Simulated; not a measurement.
The system is MnIr.

```
Ir Mn
1.0
     1.32460    0.76476    4.23986
    -1.32460    0.76476    4.23986
     0.00000   -1.52951    4.23986
Ir Mn
1 1
Cartesian
  0.0000 0.0000 0.0000
  0.0000 0.0000 6.3598
```

The cell comes from a database or a generator and needn't be the stable form of this composition.

Base run:

```yaml
Program: an electronic-structure code
Functional: PBEsol
Potentials_or_basis: built-in PAW
Cutoff: "420 eV (not typed: the program's choice for these potentials)"
k_mesh: 10 × 10 × 10
Occupations: fermi-dirac, width 0.05 eV
Spin: collinear spin, ferromagnetic start
Starting_moments: "[0.9, 6.0] μB"
Fixed_moment: 6.9 μB
```

Its results: pressure 73.7 GPa; site moments Ir +1.84; Mn +4.33 μB.

Problem. The run is repeated on the same cell with these changes: fixed moment from 6.9 μB to 2.3 μB; moments at the start from [0.9, 6.0] to [0.3, 2.0]. What comes out?

Solution. Pressure 1.0 GPa; site moments Ir +0.08; Mn +2.15 μB.

Caveats: the total moment is fixed, so each spin has its own Fermi level; the PAW data sets come from PBE, with cores solved anew for the run's functional, which leaves a small shift of forces and pressure; the thresholds are loose for stress; the pressure on the cell as given is tens of GPa (some runs).

Run times: of two timed runs behind this (PBEsol single point; inputs of 2 atoms), the shorter took 9.7 s of wall time and the longer 9.8 s, on 2 threads of Intel Xeon at 2.5 GHz (Skylake/Cascade Lake). The hosts were shared with other jobs. The program was a development build.
